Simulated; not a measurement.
A (100) slab of FeCo (Pm-3m (No. 221)), 7 planes, outer planes Co (top) and Co (bottom), with 7 atoms (Fe3Co4) in a surface cell of A = 7.842 Å², as cut from the bulk:

```
CELL_PARAMETERS angstrom
2.80042 0.00000 0.00000
0.00000 2.80042 0.00000
0.00000 0.00000 23.40125
ATOMIC_POSITIONS crystal
Co 0.00000 0.00000 0.32050
Fe 0.50000 0.50000 0.38033
Co 0.00000 0.00000 0.44017
Fe 0.50000 0.50000 0.50000
Co 0.00000 0.00000 0.55983
Fe 0.50000 0.50000 0.61967
Co 0.00000 0.00000 0.67950
```

Theory: DFT PBEsol, scalar-relativistic, plane waves, PAW. Plane waves to 420 eV, a k mesh through Γ of 12×12×1 on the computed 7-atom cell and Gaussian smearing (0.10 eV); collinear spin from starting moments 1.98 2.99 1.98 2.99 1.98 2.99 1.98 μB. The cell repeats along c with a dipole correction in the vacuum.

The relaxed slab holds 3 formula units of FeCo and 1 further Co. Against those formula units in the bulk and the further Co in its standard state it lies 2.779 eV higher. The formation energy of FeCo from the standard states is -0.062 eV a formula unit (uncorrected, no zero-point or thermal terms).

(1) Over what range can the chemical potential of Co vary, and what is the surface energy at both ends?

(2) How does its energy depend on growth conditions?

Only parallel moments were tried here.

## Answers

(1) In contact with the bulk, μ(Co) + μ(Fe) is fixed. With Δμ counted from the standard states, Δμ(Co) ≤ 0 keeps elemental Co from forming, and Δμ(Fe) ≤ 0 requires Δμ(Co) ≥ ΔH = -0.062 eV. Other compounds of Co and Fe can narrow this range. Then γ, the mean of both faces, = [2.779 eV − 1.00·Δμ(Co)]/(2A). At the Co-rich end (Δμ = 0): 2.779/(2 × 7.842) × 16.02 = 2.84 J/m². At the Co-poor end: (2.779 + 0.062)/(2 × 7.842) × 16.02 = 2.90 J/m².

(2) It carries an excess of Co, so its energy falls by 1.02 J/m² for each eV that μ(Co) rises: Co-rich conditions lower it; whether it appears depends on the other terminations.

Timing: 6 of the runs behind this needed 3.2 s to 1.8 min of wall time each (median 26 s), on 1 to 4 threads of AMD EPYC 9R45 (Zen 5) or Intel Xeon 6975P-C (Granite Rapids), where recorded. Of these: PBEsol cell relaxation (2 atoms), 12 s on 2 threads; PBEsol single point (2 runs, 2 to 7 atoms), 3.2 to 43 s each on 2 threads; PBEsol relaxation (7 atoms), 1.8 min on 2 threads. The times give a sense of scale, and aren't a controlled comparison. Some hosts were shared, and the program was a development build.
